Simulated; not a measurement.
IrW: what symmetry allows forces and stress to be

```
Ir W
1.0
     4.45200    0.00000    0.00000
     0.00000    2.76000    0.00000
     0.00000    0.00000    4.81100
Ir W
2 2
Cartesian
  1.1130 1.3800 3.5839
  3.3390 1.3800 1.6021
  1.1130 0.0000 0.8034
  3.3390 0.0000 4.0076
```

Method: DFT PBEsol, scalar-relativistic, plane waves, PAW.

Plane waves to 420 eV, a k mesh through Γ of 8×14×8 on the computed 4-atom cell and Gaussian smearing (0.10 eV); no spin polarisation.

This distorted cell has space group Pmm2, with 4 operations.

**Question.** Without a calculation: in which directions can each atom feel a force?

**Answer.** A force must be left unchanged by every operation that keeps its atom in place, so it lies in the space that those operations leave fixed. Atoms that the group maps onto each other feel forces of one size.
```
atom site symmetry operations at the site equivalent to atom allowed force (Cartesian)
 Ir1            mm2                       4                   1   along (0.00, 0.00, 1.00)
 Ir2            mm2                       4                   2   along (0.00, 0.00, 1.00)
  W3            mm2                       4                   3   along (0.00, 0.00, 1.00)
  W4            mm2                       4                   4   along (0.00, 0.00, 1.00)
```

That leaves 4 independent force components of 12, tied by 1 condition that the forces sum to zero, so 3 remain. A relaxation in this cell that keeps the symmetry moves the atoms in these directions alone.

**Question.** And the stress tensor?

**Answer.** It must be invariant under the point group, which leaves 3 independent components: yz, xz, xy vanish.

**Question.** Do the computed values obey this?

**Answer.** Yes. Forces (eV/Å):
```
Ir1  0.000  0.000 -6.055
Ir2  0.000  0.000  0.850
W3   0.000  0.000  4.665
W4   0.000  0.000  0.541
```

Stress (GPa, compression positive, xx yy zz yz xz xy): 4.76 8.02 18.13 0.00 0.00 0.00. The program imposes the same operations on density, forces and stress, so this confirms the analysis and is no independent test of the calculation.

Spin–orbit coupling is left out, which can shift energies with elements as heavy as these.

The PBEsol single point behind this (4 atoms in its input) needed 19 s of wall time on one thread (processor not recorded). Launch command: `dft run input.yaml --threads 1 --pin off --max-ram 1331MiB --backend cpu --events-out ev --progress --plain --runs-dir out`. The program was a development build.
